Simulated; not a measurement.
Y in place of Al: one defect, several hosts

Each run holds one such defect in a supercell of its host and relaxes the ions at the host's lattice; DFT with the program (plane waves and PAW, scalar-relativistic, PBE). A charged cell has a uniform background.

```
                     host  source of the cell  atoms in the cell  neighbours in the host (Å)  after relaxing (Å)  change (%)  gap on the mesh (eV)
            Li3AlH6 (R-3)                 COD                 40                 6 H at 1.73                2.10       +21.2                   2.3
   Al2O3 (R-3c, corundum)                 COD                 40            6 O at 1.85–1.97           2.04–2.29       +13.2                   6.0
 AlP (F-43m, zinc blende)                  MP                 54                 4 P at 2.37                   ?           ?                     ?
AlAs (F-43m, zinc blende)                 COD                 54                4 As at 2.45                2.69        +9.8                   1.4
```

(1) Estimate the withheld values for AlP (F-43m, zinc blende).

Results:

(1) after relaxing (Å): 2.62; change (%): +10.5; gap on the mesh (eV): 1.6. The neighbours move outwards in every host. The change is +21.2 % in Li3AlH6 (R-3) at one end and +9.8 % in AlAs (F-43m, zinc blende) at the other.

The perfect cells hold 40 to 54 atoms, so the defects feel their images. The calculated pressure of the neutral cells reaches 17 GPa. The atoms started on their sites, so minima off the site may be missed. Runs in which the defect rebuilt its surroundings (a neighbour moved by more than 0.75 Å, or the shell split) are left out, so the table shows the tamer cases.

Timing: 4 timed runs behind this (inputs of 40 to 54 atoms) took 42 s to 3.6 min of wall time each, on 1 to 4 threads of various AMD EPYC, Arm Neoverse and Intel Xeon processors. Launch command of the longest: `dft run input.yaml --threads 1 --pin off --max-ram 3072MiB --backend cpu --events-out ev --progress --plain --runs-dir out`. The machines were shared, so the times are rough. The program was a development build.
